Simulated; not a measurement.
A relaxation of cell and atoms of GaSe (R3m) from a database structure with a plane-wave code, at the level r2SCAN+rVV10. It starts from the PBE-D3(BJ) minimum.

```yaml
crystal:
  lattice:
    - [1.8864066032, 1.0891173601, 7.9329986946]
    - [-1.8864066032, 1.0891173601, 7.9329986946]
    - [0.0, -2.1782347203, 7.9329986946]
  atoms:
    - { symbol: Ga, position: [0.948475057, 0.948475057, 0.948475057] }
    - { symbol: Ga, position: [0.0511479929, 0.0511479929, 0.0511479929] }
    - { symbol: Se, position: [0.2324550737, 0.2324550737, 0.2324550737] }
    - { symbol: Se, position: [0.4339218764, 0.4339218764, 0.4339218764] }
kpoints:
  mp_grid: { grid: [8, 8, 8] }
hamiltonian:
  xc: r2scan
  dispersion: rvv10
scf:
  occupations: { method: fermi_dirac, width: 0.02 }
relax:
  f_tol: 0.005
  cell: {}
output:
  write_density: true
  write_potential: true
  elf: true
  volumetric_format: npy
```

The trajectory has 6 recorded frames, each with positions in Å and forces in eV/Å. The last, and any step after a large change of cell, is solved on a basis re-selected at its cell; pressure is positive in compression.

Step 1: energy 0.0 meV/atom from step 1, largest force component 0.264 eV/Å, pressure -1.01 GPa
```xyz
4
Lattice="1.8864 1.0891 7.9330 -1.8864 1.0891 7.9330 0.0000 -2.1782 7.9330" Properties=species:S:1:pos:R:3:forces:R:3 pbc="T T T"
Ga    0.0000    0.0000   22.5728    0.0000    0.0000   -0.1176
Ga    0.0000    0.0000    1.2173    0.0000    0.0000    0.1190
Se    0.0000    0.0000    5.5322    0.0000    0.0000    0.2622
Se    0.0000    0.0000   10.3269    0.0000    0.0000   -0.2635
```

Step 2: energy -0.9 meV/atom from step 1, largest force component 0.179 eV/Å, pressure -0.02 GPa
```xyz
4
Lattice="1.8883 1.0902 8.0691 -1.8883 1.0902 8.0691 0.0000 -2.1805 8.0691" Properties=species:S:1:pos:R:3:forces:R:3 pbc="T T T"
Ga    0.0000    0.0000   22.9904    0.0000    0.0000    0.0852
Ga    0.0000    0.0000    1.2081    0.0000    0.0000   -0.0771
Se    0.0000    0.0000    5.7241    0.0000    0.0000   -0.1792
Se    0.0000    0.0000   10.4070    0.0000    0.0000    0.1711
```

**Question.** How does the relaxation go on, and where does it end?

**Answer.**
Step 3: energy -2.7 meV/atom from step 1, largest force component 0.014 eV/Å, pressure -0.07 GPa
```xyz
4
Lattice="1.8802 1.0855 8.0174 -1.8802 1.0855 8.0174 0.0000 -2.1711 8.0174" Properties=species:S:1:pos:R:3:forces:R:3 pbc="T T T"
Ga    0.0000    0.0000   22.8317    0.0000    0.0000    0.0138
Ga    0.0000    0.0000    1.2118    0.0000    0.0000   -0.0120
Se    0.0000    0.0000    5.6442    0.0000    0.0000   -0.0095
Se    0.0000    0.0000   10.3832    0.0000    0.0000    0.0077
```

Step 4: energy -2.8 meV/atom from step 1, largest force component 0.006 eV/Å, pressure 0.00 GPa
```xyz
4
Lattice="1.8783 1.0844 8.0214 -1.8783 1.0844 8.0214 0.0000 -2.1688 8.0214" Properties=species:S:1:pos:R:3:forces:R:3 pbc="T T T"
Ga    0.0000    0.0000   22.8440    0.0000    0.0000    0.0057
Ga    0.0000    0.0000    1.2117    0.0000    0.0000   -0.0053
Se    0.0000    0.0000    5.6457    0.0000    0.0000   -0.0008
Se    0.0000    0.0000   10.3897    0.0000    0.0000    0.0005
```

Step 5: energy -2.8 meV/atom from step 1, largest force component 0.001 eV/Å, pressure -0.01 GPa
```xyz
4
Lattice="1.8780 1.0842 8.0299 -1.8780 1.0842 8.0299 0.0000 -2.1685 8.0299" Properties=species:S:1:pos:R:3:forces:R:3 pbc="T T T"
Ga    0.0000    0.0000   22.8695    0.0000    0.0000    0.0004
Ga    0.0000    0.0000    1.2116    0.0000    0.0000   -0.0006
Se    0.0000    0.0000    5.6534    0.0000    0.0000    0.0013
Se    0.0000    0.0000   10.3988    0.0000    0.0000   -0.0012
```

Step 6: energy -2.8 meV/atom from step 1, largest force component 0.001 eV/Å, pressure -0.01 GPa
```xyz
4
Lattice="1.8780 1.0842 8.0299 -1.8780 1.0842 8.0299 0.0000 -2.1685 8.0299" Properties=species:S:1:pos:R:3:forces:R:3 pbc="T T T"
Ga    0.0000    0.0000   22.8695    0.0000    0.0000    0.0004
Ga    0.0000    0.0000    1.2116    0.0000    0.0000   -0.0005
Se    0.0000    0.0000    5.6534    0.0000    0.0000    0.0013
Se    0.0000    0.0000   10.3988    0.0000    0.0000   -0.0012
```

The walk took 5 steps and changed the volume by +0.3 %. The last SCF, on a fresh basis, lies 2.8 meV an atom below the first. At the end: the symmetry is R3m (No. 160, trigonal); a = 3.756 Å, c = 24.090 Å in the conventional setting, 24.53 Å³ an atom. Ga is surrounded by 1 Ga at 2.43 Å and 3 Se at 2.46 Å; Se is surrounded by 3 Ga at 2.46 Å.

Run as `dft run input.yaml --threads 2 --pin off --max-ram 2211MiB --backend cpu --events-out ev --progress --plain --runs-dir out`. Wall time 3.8 min on 2 threads of Intel(R) Xeon(R) Platinum 8175M CPU @ 2.50GHz (Skylake/Cascade Lake), on a shared host, load about 0.6 per core; peak host memory 0.85 GiB.

The values are computed, spin-unpolarised, and not measurements.
